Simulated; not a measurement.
**BaLiF$_{3}$ (Pm-3m), clamped-ion strain scan**

Method: DFT PBEsol, scalar-relativistic, plane waves, PAW. Settings: plane waves to 420 eV, k-mesh 6×6×6 (Γ-centred), Gaussian smearing 0.05 eV. Spin–orbit coupling is left out, which matters for the heavy elements here. No spin polarisation. Energies are free energies at this smearing, counted from the undisturbed cell; pressure is positive in compression.

The starting cell (as given, not relaxed at this level; it stands at -1.7 GPa, and it needn't be the usual structure):

```yaml
crystal:
  lattice:
    - [3.98858, 0.00000, 0.00000]
    - [0.00000, 3.98858, 0.00000]
    - [0.00000, 0.00000, 3.98858]
  atoms:
    - { symbol: Ba, position: [0.00000, 0.00000, 0.00000] }
    - { symbol: Li, position: [0.50000, 0.50000, 0.50000] }
    - { symbol: F, position: [0.00000, 0.50000, 0.50000] }
    - { symbol: F, position: [0.50000, 0.50000, 0.00000] }
    - { symbol: F, position: [0.50000, 0.00000, 0.50000] }
```

The cell is strained by ε times the Voigt pattern (0, 0, 0, 1, 0, 0) (xx, yy, zz, yz, xz, xy; engineering shear) with fractional coordinates fixed.

```csv
ε,ΔE (meV/atom)
-0.1500,42.2
-0.0750,10.0
0.0000,0.0
0.0187,0.6
0.0375,2.5
0.0562,5.6
0.0937,15.8
0.1125,23.0
0.1312,31.7
```

**Question.** Predict the gap on the mesh (eV) at each point.

**Answer.**
```csv
ε,gap on the mesh (eV)
-0.1500,6.01
-0.0750,6.36
0.0000,6.59
0.0187,6.54
0.0375,6.48
0.0562,6.42
0.0937,6.28
0.1125,6.20
0.1312,6.11
```

Symmetry holds off the tilts and polar distortions that many cubic perovskites undergo.

Cost: 9 of the runs behind this (PBEsol single point; inputs of 5 atoms) needed 2.1 to 5.3 s of wall time each (median 4.8 s), on one thread (processor not recorded). The program was a development build.
